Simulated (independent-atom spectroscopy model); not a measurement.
**X-ray fluorescence of Sr₂GaSbO₆**

Material: Sr₂GaSbO₆, density 6.057 g/cm³ (from a DFT-relaxed cell). Simulated primary fluorescence of a thick homogeneous sample (Sherman equation, xraylib cascade cross sections); no secondary enhancement or detector response. Only a fixed set of main lines is modelled (Kα, Kβ; from Sc Lℓ, Lη, Lα, Lβ1-4,6,15, Lγ1-3; from Gd Mα and Mβ, which are rough), and Siegbahn partners within 80 eV are merged at their weighted mean. Lines under 1 keV or 0.3 % are left out.

Conditions: 17.479 keV photons, incidence 90°, take-off 30° from the surface.

| energy (keV) | assignment | relative intensity | depth (μm) |
| --- | --- | --- | --- |
| 9.243 | Ga Kα1,2 | 11.6 | 7.5 |
| 10.263 | Ga Kβ1,3 | 2.0 | 9.2 |
| 14.142 | Sr Kα1,2 | 100.0 | 13 |
| 15.832 | Sr Kβ1,3 | 18.8 | 15 |
| 16.085 | Sr Kβ2 | 2.5 | 15 |

The depth is the 1/e sampling depth of each line in this geometry.

Problem. How do the shares of the listed intensity compare with the atomic fractions?

Solution. Sr: 89.9 % of the intensity, 20.0 % of the atoms; Ga: 10.1 % of the intensity, 10.0 % of the atoms. Excitation, fluorescence yield and absorption in the matrix differ from line to line. No peak is listed for Sb, O (not excited, outside the range or under the cut).
